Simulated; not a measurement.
## Ba6Lu2W3O18, one structure, two calculations

Cell: a computed structure from the Materials Project (it need not be an observed phase).

Space group R-3m:H (No. 166); a = 5.9246, c = 43.3283 Å, γ = 120.00°.

| site | Wyckoff | site symmetry | x | y | z |
| --- | --- | --- | --- | --- | --- |
| Ba1 | 6c | 3m | 0.0000 | 0.0000 | 0.3633 |
| Ba3 | 6c | 3m | 0.0000 | 0.0000 | 0.1867 |
| Ba5 | 6c | 3m | 0.0000 | 0.0000 | 0.0878 |
| Lu | 6c | 3m | 0.0000 | 0.0000 | 0.2756 |
| W9 | 6c | 3m | 0.0000 | 0.0000 | 0.4474 |
| W11 | 3a | -3m | 0.0000 | 0.0000 | 0.0000 |
| O12 | 18h | .m | 0.1762 | 0.3524 | 0.6926 |
| O18 | 18h | .m | 0.8439 | 0.6879 | 0.5827 |
| O23 | 18h | .m | 0.1590 | 0.8410 | 0.5309 |

One atom of each set is listed; the run and its k-mesh use a cell of 29 atoms with edges of 14.84, 14.84, 14.84 Å.

First run. Level of theory: DFT, PBE, plane waves and PAW, scalar-relativistic, 420 eV cutoff, Γ-centred 4×4×4 k-points, Fermi–Dirac smearing 0.02 eV.

| site | V_zz (10²¹ V/m²) | η |
| --- | --- | --- |
| Ba1 | -3.47 | 0.00 |
| Ba3 | 0.56 | 0.00 |
| Ba5 | -0.48 | 0.00 |
| Lu | 3.56 | 0.00 |
| W9 | 7.91 | 0.00 |
| W11 | 2.75 | 0.00 |
| O12 | 1.26 | 0.08 |
| O18 | 2.05 | 0.09 |
| O23 | -1.78 | 0.19 |

Second run. The same atoms and settings, except that the functional is r2SCAN and the cutoff is 500 eV.

Question: What does the second run give?

Answer: 

```csv
site,V_zz,η,change of V_zz
Ba1,-3.62,0.00,-0.15
Ba3,0.73,0.00,+0.17
Ba5,-0.38,0.00,+0.10
Lu,3.50,0.00,-0.06
W9,7.91,0.00,0.00
W11,2.76,0.00,+0.01
O12,1.49,0.04,+0.23
O18,2.22,0.11,+0.17
O23,-1.82,0.34,-0.04
```

The largest change of V_zz is on O12, from 1.26 to 1.49. In per cent, |V_zz| changes by +4 to +32 on Ba, -2 on Lu, 0 to +1 on W, +2 to +19 on O (all sites that start above 0.5). Where |V_zz| stays above 0.1, η moves most on O23, from 0.19 to 0.34.

Without spin–orbit coupling the gradients at and beside Lu and W can be off by some per cent, at some sites by more.
For the first run: The largest force is 0.8 eV/Å, so the atoms aren't at the calculated equilibrium and relaxing them would move these values.
For the second run: At this cell the r2SCAN pressure is -7 GPa, so with r2SCAN the cell would shrink if it were relaxed. The entry's cell may itself be off. The largest force is 1.3 eV/Å, so the atoms aren't at the calculated equilibrium and relaxing them would move these values.

Of two timed runs behind this (inputs of 29 atoms), the shorter took 2.1 min of wall time and the longer 5.3 min, on one thread of Arm Neoverse V1. Launch command: `dft run input.yaml --threads 1 --pin off --max-ram 3072MiB --backend cpu --events-out ev --progress --plain --runs-dir out`. The hosts were shared, and the program was a development build.
